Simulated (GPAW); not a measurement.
A run of GPAW 26.7.0 is set up as follows.

Contents of run.py:

```python
import numpy as np
from ase.dft.bandgap import bandgap
from ase.io import read, write
from ase.units import GPa
from gpaw import GPAW, PW, setup_paths
from gpaw.spinorbit import soc_eigenstates

setup_paths.insert(0, '.')

atoms = read('HfS2.cif')

calc = GPAW(mode=PW(600),
            xc='GGA_X_OPTX+GGA_C_LYP',
            kpts={'size': (6, 6, 3), 'gamma': True},
            occupations={'name': 'fermi-dirac', 'width': 0.05},
            nbands=24,
            convergence={'density': 1e-05, 'energy': 1e-05},
            eigensolver='davidson',
            maxiter=150,
            txt='gpaw.txt')
atoms.calc = calc
energy = atoms.get_potential_energy()
forces = atoms.get_forces()
stress = atoms.get_stress()
calc.write('gs.gpw')
write('result.traj', atoms)
print(f'Energy: {energy:.6f} eV')
print('Forces (eV/A):')
print(forces.round(4))
print('Stress (GPa):', (stress / GPa).round(3))
print('Fermi level:', round(calc.get_fermi_level(), 4), 'eV')
print(f'Gap: {bandgap(calc)[0]:.4f} eV, direct: {bandgap(calc, direct=True)[0]:.4f} eV')

path = atoms.cell.bandpath('GMKGALHA,LM,KH', npoints=80, eps=1e-4)
bs_calc = calc.fixed_density(kpts=path, symmetry='off', nbands=38,
                             convergence={'bands': 'CBM+6.0', 'eigenstates': 1e-6}, txt='bands.txt')
bs = bs_calc.band_structure()
bs.write('bs.json')
print(f'Gap on the path: {bandgap(bs_calc)[0]:.4f} eV')

soc = soc_eigenstates(bs_calc, theta=0, phi=0)
np.savetxt('soc_bands.dat', soc.eigenvalues(), fmt='%.4f')
mesh = soc_eigenstates('gs.gpw', theta=0, phi=0)
np.savetxt('soc_mesh.dat', mesh.eigenvalues(), fmt='%.4f')
print('Fermi level with spin-orbit coupling:', round(mesh.fermi_level, 4), 'eV')
```

The input HfS2.cif:

```cif
data_HfS2
_cell_length_a 3.63966418
_cell_length_b 3.63966418
_cell_length_c 6.05556247
_cell_angle_alpha 90.00000000
_cell_angle_beta 90.00000000
_cell_angle_gamma 120.00000000
_space_group_name_H-M_alt 'P-3m1'
_space_group_name_Hall '-P 3 2"'
_space_group_IT_number 164
loop_
_space_group_symop_operation_xyz
'x,y,z'
'-x,-y,-z'
'-y,x-y,z'
'y,-x+y,-z'
'-x+y,-x,z'
'x-y,x,-z'
'y,x,-z'
'-y,-x,z'
'x-y,-y,-z'
'-x+y,y,z'
'-x,-x+y,-z'
'x,x-y,z'
loop_
_atom_site_label
_atom_site_type_symbol
_atom_site_symmetry_multiplicity
_atom_site_Wyckoff_symbol
_atom_site_fract_x
_atom_site_fract_y
_atom_site_fract_z
_atom_site_occupancy
Hf1 Hf 1 a 0.0000000000 0.0000000000 0.0000000000 1
S1 S 2 d 0.3333333333 0.6666666667 0.2360479500 1
```

Potentials or basis: PAW data sets generated in the run's folder for this functional, pw.

Command:

```console
$ gpaw-setup -f GGA_X_OPTX+GGA_C_LYP Hf S
$ OMP_NUM_THREADS=1 python run.py
```

Question: What does it give for the pressure?

Answer: 3.3 GPa.

Question: Predict the band gap along the path.

Answer: 1.28 eV, indirect (least direct gap 2.02 eV).

Question: What does it give for the band gap on the k mesh?

Answer: 1.32 eV, indirect (least direct gap 2.03 eV).

Question: What does it give for the largest force?

Answer: 0.021 eV/Å.

Forces on the atoms (eV/Å):
```
Hf   0.000  0.000  0.000
S    0.000  0.000  0.021
S    0.000  0.000 -0.021
```

Caveat: spin-orbit coupling was added after a scalar SCF, so levels and gaps hold it while energy, forces, pressure and moments don't; this program's spin-orbit splittings come out too wide for heavy elements; this functional lacks dispersion, which binds the layers, so the pressure and a relaxed spacing across them are unreliable.

**What was measured.**

From “Stress-Tuned Optical Transitions in Layered 1T-MX2 (M= Hf, Zr, Sn; X= S, Se) Crystals”, 2022, arxiv:2210.12074, for a bulk crystal of HfS2: band gap 1.96 eV (indirect).

A measured gap of HfS2 is 1.96 eV (indirect; quoted in “Stress-Tuned Optical Transitions in Layered 1T-MX2 (M= Hf, Zr, Sn; X= S, Se) Crystals”, 2022, arxiv:2210.12074); the calculated 1.28 eV misses it by -0.68 eV. The value is that of OLYP, without temperature or zero-point motion. The cell is a database's relaxed one, not the measured one, which moves gaps too.

Run time: the OLYP band structure behind this (3 atoms in its input) took 57 s on one thread of AMD EPYC 9R14 (Zen 4). The host was shared with other jobs.
